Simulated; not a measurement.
AlN:

```
Al N
1.0
     3.11300    0.00000    0.00000
    -1.55650    2.69594    0.00000
     0.00000    0.00000    4.98100
Al N
2 2
Direct
  0.66667 0.33333 0.50000
  0.33333 0.66667 0.00000
  0.66667 0.33333 0.88000
  0.33333 0.66667 0.38000
```

Base run:

| Property | Result |
| --- | --- |
| Program | unnamed code |
| Functional | PBEsol |
| Potentials or basis | all-electron LAPW, scalar-relativistic |
| Cutoff | 346 eV (chosen from the basis error) |
| Basis error allowed | 0.002 eV/atom |
| k mesh | 10 × 10 × 6 |
| Occupations | fermi-dirac, width 0.05 eV |
| Spin | no spin polarisation |

Its results: band gap on the k mesh 4.14 eV, direct; pressure 0.1 GPa; largest force 0.130 eV/Å.

**Question.** The run is repeated on the same cell with these changes: functional from PBEsol to r2SCAN. What comes out?

**Answer.** Band gap on the k mesh 4.89 eV, direct; pressure -0.9 GPa; largest force 0.123 eV/Å.

r2SCAN gives the wider gap, since meta-GGAs in the generalised Kohn-Sham scheme recover part of the derivative discontinuity.

Wall time of the runs with 4 atoms in the input: PBEsol band structure, 19 s; r2SCAN band structure, 22 s. They ran on 2 threads of Arm Neoverse V2. The times give a sense of scale, and aren't a controlled comparison. The hosts were shared with other jobs. The program was a development build.
